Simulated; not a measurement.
SrC₂: zone-centre modes

Computed with DFT PBE, scalar-relativistic, plane waves, PAW. Cutoff 420 eV, 10×10×10 k-points (Γ-centred), fixed occupations. No spin polarisation. Phonons by linear response, acoustic sum rule imposed.

Equilibrium structure at this level:
```
CELL_PARAMETERS angstrom
-2.06159 2.06159 3.40276
2.06159 -2.06159 3.40276
2.06159 2.06159 -3.40276
ATOMIC_POSITIONS crystal
Sr 0.00000 0.00000 0.00000
C 0.40735 0.40735 0.00000
C 0.59265 0.59265 0.00000
```

Optical modes at Γ (transverse, no macroscopic field); i marks an imaginary frequency:
| frequency (cm⁻¹) | degeneracy | IR intensity of the level ((D/Å)²/amu) |
| --- | --- | --- |
| 178 | 2 | 14.01 |
| 231 | 1 | 5.84 |
| 236 | 2 | 0.00 |
| 1857 | 1 | 0.00 |

All 6 optical modes at Γ are real: no displacement of atoms at fixed cell lowers the energy to second order. Strains and modes at other wave vectors aren't tested by this run.

```json
{
 "Electronic dielectric constant ε∞ (principal values)": "3.30, 3.30, 4.03",
 "Static dielectric constant ε0 (principal values)": "8.1, 11.4, 11.4",
 "Refractive index √ε∞, mean": "1.88",
 "Kohn–Sham gap on the mesh": "1.70 eV",
 "Cost": "5.5 min on 1 thread of Arm Neoverse N1, on a shared host, peak memory 0.97 GiB"
}
```

Born effective charges (e):
```json
{"atom": "Sr (atom 1)", "Z*xx": "2.39", "Z*yy": "2.39", "Z*zz": "2.19", "mean": "2.32"}
{"atom": "C (atom 2)", "Z*xx": "-1.20", "Z*yy": "-1.20", "Z*zz": "-1.09", "mean": "-1.16"}
```